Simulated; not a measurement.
What spin–orbit coupling does to the bands of LuTe

```
CELL_PARAMETERS angstrom
0.00000 3.00691 3.00691
3.00691 0.00000 3.00691
3.00691 3.00691 0.00000
ATOMIC_POSITIONS crystal
Lu 0.00000 0.00000 0.00000
Te 0.50000 0.50000 0.50000
```

Atom numbers follow the list: Lu1, Te2.

Structure from Materials Project entry mp-1254 (possibly hypothetical), not relaxed further.

Methods: DFT, PBE, all-electron LAPW, scalar-relativistic; DFT, PBE, all-electron LAPW, Dirac equation with spin-orbit coupling.

The runs use a Γ-centred 12×12×12 k mesh, Fermi–Dirac smearing of 0.08 eV, basis error target 1 meV/atom, no spin polarisation.

Levels between -8 and 0 eV, each run counted from its own valence-band top where it has a gap, else its Fermi level. Scalar levels are listed once for both spins; with the coupling every spinor state is counted. Levels near the edges of the range can cross them.

**Question.** At Γ (0.000, 0.000, 0.000) the scalar-relativistic levels are -6.44 (×3), -6.37, -6.36 (×3), -2.25 (×3), -0.24 (×3). What are they with spin–orbit coupling?

**Answer.** -7.15 (×4), -7.12 (×2), -5.72 (×2), -5.62 (×4), -5.60 (×2), -2.94 (×2), -1.91 (×4), -0.30 (×4), -0.12 (×2).

**Question.** At L (0.500, 0.500, 0.500) the scalar-relativistic levels are -7.07, -6.38 (×2), -6.37 (×3), -6.35 (×2), -4.34 (×2). What are they with spin–orbit coupling?

**Answer.** -7.13 (×2), -7.12 (×4), -7.09 (×2), -5.61 (×4), -5.60 (×2), -5.59 (×2), -4.53 (×2), -4.15 (×2).

**Question.** At W (0.500, 0.250, 0.750) the scalar-relativistic levels are -6.41, -6.40 (×2), -6.37 (×2), -6.37, -6.35, -5.08 (×2), -5.04. What are they with spin–orbit coupling?

**Answer.** -7.14 (×2), -7.13 (×2), -7.12 (×2), -5.74 (×2), -5.62 (×2), -5.61 (×4), -5.25 (×2), -5.05 (×2), -4.84 (×2).

Time and hardware: of two timed runs behind this (inputs of 2 atoms), the shorter needed 28 s of wall time and the longer 4.4 min, on one thread of Arm Neoverse V2. Launch command: `dft run input.yaml --threads 1 --pin off --max-ram 2048MiB --backend cpu --events-out ev --progress --plain --runs-dir out`. The hosts were shared, and the program was a development build.
